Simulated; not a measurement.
**Sc2Cu2Ge4O13, one structure, two calculations**

Cell: a computed structure from the Materials Project (it need not be an observed phase), its atoms then relaxed with PBE in this cell.

```cif
data_structure
_symmetry_space_group_name_H-M 'P 1'
_symmetry_Int_Tables_number 1
_cell_length_a 4.9814
_cell_length_b 8.8722
_cell_length_c 12.4396
_cell_angle_alpha 90.000
_cell_angle_beta 96.064
_cell_angle_gamma 90.000
_cell_volume 546.71
loop_
_atom_site_label
_atom_site_type_symbol
_atom_site_fract_x
_atom_site_fract_y
_atom_site_fract_z
_atom_site_occupancy
Sc1 Sc 0.95403 0.06212 0.62691 1
Sc2 Sc 0.04597 0.56212 0.37309 1
Sc3 Sc 0.04597 0.93788 0.37309 1
Sc4 Sc 0.95403 0.43788 0.62691 1
Cu5 Cu 0.95291 0.99785 0.87687 1
Cu6 Cu 0.04709 0.49785 0.12313 1
Cu7 Cu 0.04709 0.00215 0.12313 1
Cu8 Cu 0.95291 0.50215 0.87687 1
Ge9 Ge 0.60214 0.75000 0.51503 1
Ge10 Ge 0.39786 0.25000 0.48497 1
Ge11 Ge 0.38881 0.75000 0.99295 1
Ge12 Ge 0.61119 0.25000 0.00705 1
Ge13 Ge 0.32293 0.75000 0.75112 1
Ge14 Ge 0.67707 0.25000 0.24888 1
Ge15 Ge 0.49017 0.75000 0.23338 1
Ge16 Ge 0.50983 0.25000 0.76662 1
O17 O 0.80422 0.41708 0.00431 1
O18 O 0.19578 0.91708 0.99569 1
O19 O 0.19578 0.58292 0.99569 1
O20 O 0.80422 0.08292 0.00431 1
O21 O 0.28962 0.75000 0.43294 1
O22 O 0.71038 0.25000 0.56706 1
O23 O 0.87720 0.41569 0.25275 1
O24 O 0.12280 0.91569 0.74725 1
O25 O 0.12280 0.58431 0.74725 1
O26 O 0.87720 0.08431 0.25275 1
O27 O 0.20652 0.41717 0.49454 1
O28 O 0.79348 0.91717 0.50546 1
O29 O 0.79348 0.58283 0.50546 1
O30 O 0.20652 0.08283 0.49454 1
O31 O 0.55173 0.75000 0.87271 1
O32 O 0.44827 0.25000 0.12729 1
O33 O 0.21125 0.25000 0.67604 1
O34 O 0.78875 0.75000 0.32396 1
O35 O 0.45223 0.25000 0.34664 1
O36 O 0.54777 0.75000 0.65336 1
O37 O 0.36623 0.25000 0.89320 1
O38 O 0.63377 0.75000 0.10680 1
O39 O 0.71479 0.08723 0.75805 1
O40 O 0.28521 0.58723 0.24195 1
O41 O 0.28521 0.91277 0.24195 1
O42 O 0.71479 0.41277 0.75805 1
```

Sites (sets of like atoms) are named by element and the number of their first atom in this list.

First run. Level of theory: DFT, PBE, plane waves and PAW, scalar-relativistic, collinear spin, 420 eV cutoff, Γ-centred 5×3×2 k-points, Fermi–Dirac smearing 0.02 eV. Start moments as typed (μB): 1 on each Cu, none on the rest.

```csv
site,atom,V_zz (10²¹ V/m²),η,m (μB)
Sc,1,-2.79,0.96,0.00
Cu,5,-11.36,0.16,0.63
Ge9,9,5.44,0.01,0.00
Ge11,11,2.59,0.65,0.00
Ge13,13,2.55,0.75,0.00
Ge15,15,4.45,0.56,0.00
O17,17,-10.35,0.69,0.15
O21,21,9.64,0.32,0.01
O23,23,9.54,0.85,0.06
O31,31,-10.90,0.76,0.02
O33,33,9.54,0.37,0.01
O35,35,13.53,0.30,0.01
O37,37,-10.60,0.78,0.01
O39,39,9.29,0.74,0.07
```

Second run. The same atoms and settings, except that the start moments (μB) are 0 0 0 0 -1 1 1 -1 0 0 0 0 0 0 0 0 0 0 0 0 0 0 0 0 0 0 0 0 0 0 0 0 0 0 0 0 0 0 0 0 0 0 by atom.

Task: What does the second run give?

Result: 

```json
{"site": "Sc", "atom": "1", "V_zz": "-2.80", "η": "0.96", "change of V_zz": "-0.01", "m (μB)": "0.00"}
{"site": "Cu", "atom": "5", "V_zz": "-11.02", "η": "0.18", "change of V_zz": "+0.34", "m (μB)": "-0.59"}
{"site": "Ge9", "atom": "9", "V_zz": "5.43", "η": "0.01", "change of V_zz": "-0.01", "m (μB)": "0.00"}
{"site": "Ge11", "atom": "11", "V_zz": "2.72", "η": "0.95", "change of V_zz": "+0.13", "m (μB)": "0.00"}
{"site": "Ge13", "atom": "13", "V_zz": "2.52", "η": "0.78", "change of V_zz": "-0.03", "m (μB)": "0.00"}
{"site": "Ge15", "atom": "15", "V_zz": "4.44", "η": "0.54", "change of V_zz": "-0.01", "m (μB)": "0.00"}
{"site": "O17", "atom": "17", "V_zz": "-11.12", "η": "0.35", "change of V_zz": "-0.77", "m (μB)": "-0.01"}
{"site": "O21", "atom": "21", "V_zz": "9.62", "η": "0.32", "change of V_zz": "-0.02", "m (μB)": "0.01"}
{"site": "O23", "atom": "23", "V_zz": "9.49", "η": "0.88", "change of V_zz": "-0.05", "m (μB)": "0.06"}
{"site": "O31", "atom": "31", "V_zz": "-10.90", "η": "0.75", "change of V_zz": "0.00", "m (μB)": "0.02"}
{"site": "O33", "atom": "33", "V_zz": "9.57", "η": "0.37", "change of V_zz": "+0.03", "m (μB)": "-0.01"}
{"site": "O35", "atom": "35", "V_zz": "13.56", "η": "0.30", "change of V_zz": "+0.03", "m (μB)": "0.01"}
{"site": "O37", "atom": "37", "V_zz": "-10.59", "η": "0.77", "change of V_zz": "+0.01", "m (μB)": "0.02"}
{"site": "O39", "atom": "39", "V_zz": "9.22", "η": "0.77", "change of V_zz": "-0.07", "m (μB)": "-0.06"}
```

The largest change of V_zz is on O17, from -10.35 to -11.12. In per cent, |V_zz| changes by 0 on Sc, -3 on Cu, -1 to +5 on Ge, -1 to +7 on O (all sites that start above 0.5). Where |V_zz| stays above 0.1, η moves most on O17, from 0.69 to 0.35. The table leaves out 1 of the 15 sites, with |V_zz| up to 8.98; their tensors move by 0.01 at most along any direction. The statements above cover all sites. The absolute magnetisation of the cell goes from 4.3 to 3.7 μB.

The magnetic order is the one that the run reached from its start moments, not necessarily the measured one.
For the first run: With a gap of 0.5 eV on this mesh, the gradients can still move by some per cent as the k-mesh gets denser. All moments are parallel here, as the start or the cell imposes; many such compounds order antiparallel, where fields and spin densities carried over to other atoms largely cancel.
For the second run: The largest force is 0.3 eV/Å, so the atoms aren't at the calculated equilibrium and relaxing them would move these values.

Of two timed runs behind this (inputs of 42 atoms), the shorter took 1.9 min of wall time and the longer 2.1 min, on 4 threads of Intel Xeon 6975P-C (Granite Rapids). Launch command: `dft run input.yaml --threads 4 --pin off --max-ram 8192MiB --backend cpu --events-out ev --progress --plain --runs-dir out`. The hosts were shared, so the times are rough. The program was a development build.
